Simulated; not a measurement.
The system is CrAgS2.

```
Ag Cr S
1.0
     1.74870    1.00961    6.82700
    -1.74870    1.00961    6.82700
     0.00000   -2.01922    6.82700
Ag Cr S
1 1 2
Direct
  0.84400 0.84400 0.84400
  0.00000 0.00000 0.00000
  0.26590 0.26590 0.26590
  0.72870 0.72870 0.72870
```

Base run:

- Program: an electronic-structure code
- Functional: r2SCAN
- Potentials or basis: built-in PAW
- Cutoff: 500 eV (not typed: the program's choice for these potentials)
- k mesh: 9 × 9 × 9
- Occupations: fermi-dirac, width 0.05 eV
- Spin: collinear spin, ferromagnetic start
- Starting moments: [0.0, 3.0, 0.0, 0.0] μB

Its results: band gap on the k mesh 1.21 eV, indirect (least direct gap 1.47 eV); pressure 0.8 GPa; net moment 3.00 μB per cell; site moments Ag +0.00; Cr +2.75; S -0.03, -0.07 μB; largest force 0.411 eV/Å.

Problem. After a change of settings the same cell gave: band gap on the k mesh 0.85 eV, indirect (least direct gap 1.05 eV); pressure -2.0 GPa; net moment 3.00 μB per cell; site moments Ag +0.00; Cr +2.73; S -0.05, -0.09 μB; largest force 0.688 eV/Å. Which change was it?
A. functional from r2SCAN to PBE; cutoff from 500 eV (not typed: the program's choice for these potentials) to 250 eV
B. functional from r2SCAN to PBEsol; cutoff from 500 eV (not typed: the program's choice for these potentials) to 420 eV (not typed: the program's choice for these potentials); hubbard terms from none to Ag d U = 3.5 eV, Cr d U = 1 eV; hubbard projectors from none to ortho-atomic (the default)
C. functional from r2SCAN to PBE; cutoff from 500 eV (not typed: the program's choice for these potentials) to 420 eV (not typed: the program's choice for these potentials); k mesh from 9 × 9 × 9 to 12 × 12 × 12

Solution. B.

Caveats: the magnetic or orbital state may not be the lowest; a cell with one magnetic atom can't hold antiferromagnetic order, which such compounds often take; the PAW data sets come from PBE, with cores solved anew for the run's functional, which leaves a small shift of forces and pressure.

Wall time of the runs with 4 atoms in the input: PBE single point (2 runs), 11 to 43 s each; PBEsol+U band structure, 35 s; r2SCAN band structure, 1.7 min. They ran on 2 threads of Arm Neoverse V2. Launch command: `dft run input.yaml --threads 2 --pin off --max-ram 5120MiB --backend cpu --events-out ev --progress --plain --runs-dir out`. This isn't a like-for-like benchmark. The hosts were shared with other jobs. The program was a development build.
